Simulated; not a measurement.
# ZnNi under changes of volume

One of the cells (12.300 Å³/atom); the others are scaled copies at fixed shape and fractional positions:

```xyz
2
Lattice="2.9083 0.0000 0.0000 0.0000 2.9083 0.0000 0.0000 0.0000 2.9083" Properties=species:S:1:pos:R:3 pbc="T T T"
Zn    1.4542    1.4542    1.4542
Ni    0.0000    0.0000    0.0000
```

* Program: an electronic-structure code
* Functional: PBE
* Potentials or basis: all-electron LAPW, scalar-relativistic
* Cutoff: 326 eV (chosen from the basis error)
* Basis error allowed: 0.0005 eV/atom
* k mesh: 9 × 9 × 9
* Occupations: fermi-dirac, width 0.05 eV
* Spin: collinear spin, ferromagnetic start
* Starting moments: [0.0, 1.0] μB

| volume (Å³/atom) | energy over the lowest point (meV/atom) | pressure (GPa) |
| --- | --- | --- |
| 11.562 | 11.69 | 7.4 |
| 11.808 | 3.21 | 3.7 |
| 12.054 | 0.00 | 0.5 |
| 12.300 | 1.47 | -2.4 |
| 12.545 | 7.10 | -4.9 |
| 12.791 | 16.41 | -7.2 |
| 13.037 | ? | ? |

Problem. What does the run at 13.037 Å³/atom give?

Solution. Energy over the lowest point 29.00 meV/atom; pressure -9.2 GPa.

Worked out: A Birch-Murnaghan fit of order 3 (a polynomial in V^(-2/3)) to the other rows has its minimum at 12.09 Å³/atom with B0 = V·E''(V) = 147 GPa and B' = 4.8. It gives 29.02 meV/atom at 13.037 Å³/atom, against the run's 29.00, and -dE/dV = -9.2 GPa, against -9.2.

Energies are extrapolated to zero smearing.

Caveats: the starting moments weren't kept (some runs).

Cost: 7 timed runs behind this (PBE single point; inputs of 2 atoms) took 6.7 to 7.3 s of wall time each (median 7.2 s), on 2 threads of AMD EPYC 9R45 (Zen 5). Launch command: `dft run input.yaml --threads 2 --pin off --max-ram 5120MiB --backend cpu --events-out ev --progress --plain --runs-dir out`. The hosts were shared, and the program was a development build.
